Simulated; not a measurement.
## Equilibrium volume of AlRu by functional

```cif
data_structure
_symmetry_space_group_name_H-M 'Pm-3m'
_symmetry_Int_Tables_number 221
_cell_length_a 2.9916
_cell_length_b 2.9916
_cell_length_c 2.9916
_cell_angle_alpha 90.000
_cell_angle_beta 90.000
_cell_angle_gamma 90.000
_cell_volume 26.77
loop_
_atom_site_label
_atom_site_type_symbol
_atom_site_symmetry_multiplicity
_atom_site_Wyckoff_symbol
_atom_site_fract_x
_atom_site_fract_y
_atom_site_fract_z
_atom_site_occupancy
Al1 Al 1 a 0.00000 0.00000 0.00000 1
Ru1 Ru 1 b 0.50000 0.50000 0.50000 1
```

The runs use the primitive cell with vectors (2.992, 0.000, 0.000), (0.000, 2.992, 0.000), (0.000, 0.000, 2.992) Å, to which the k mesh refers.

The cell is COD entry 1527371, as deposited and not checked against the literature; nothing was relaxed.

Spin polarisation is left out, and whether a magnetic state lies lower isn't shown here.

All-electron LAPW, scalar-relativistic.

The runs use a Γ-centred 12×12×12 k mesh, Fermi–Dirac smearing of 0.05 eV, basis error target 1 meV/atom, no spin polarisation.

With PBE, a Birch–Murnaghan fit over five volumes gives V0 = 13.54 Å³/atom, B0 = 203.2 GPa and B0′ = 4.39. At the listed cell (13.39 Å³/atom) the functionals give these pressures:

| functional | P (GPa) |
| --- | --- |
| PBE | 2.43 |
| LDA | -8.24 |
| PBEsol | -3.42 |
| r²SCAN | -2.00 |

(1) Taking the stiffness at this cell, B = B0 + B0′P = 213.9 GPa, to hold for all functionals, estimate each one's zero-pressure volume for this shape.

(2) A second r²SCAN run at V/V(cell) = 1.04 gives -9.61 GPa. Use both r²SCAN points to improve its estimate.

Answers

(1) Murnaghan's form from the cell, V0 = V (1 − B0′P/B)^(−1/B0′), gives LDA 12.92, PBEsol 13.18, r²SCAN 13.26 Å³/atom, against 13.54 for PBE; in length, LDA -1.6 %, PBEsol -0.9 %, r²SCAN -0.7 % from PBE. Each functional's own stiffness differs, by 20 to 30 % at times, and the shifts of volume are uncertain by as much.

(2) The mean modulus over that step is −ΔP/Δln V = 194 GPa. A Murnaghan curve with the same B0′ through both points has B0 = 220 GPa and V0 = 13.26 Å³/atom, which confirms the first estimate of 13.26.

Cost: 9 timed runs behind this (inputs of 2 atoms) needed 9.7 to 16 s of wall time each (median 12 s), on one thread (processor not recorded). The program was a development build.
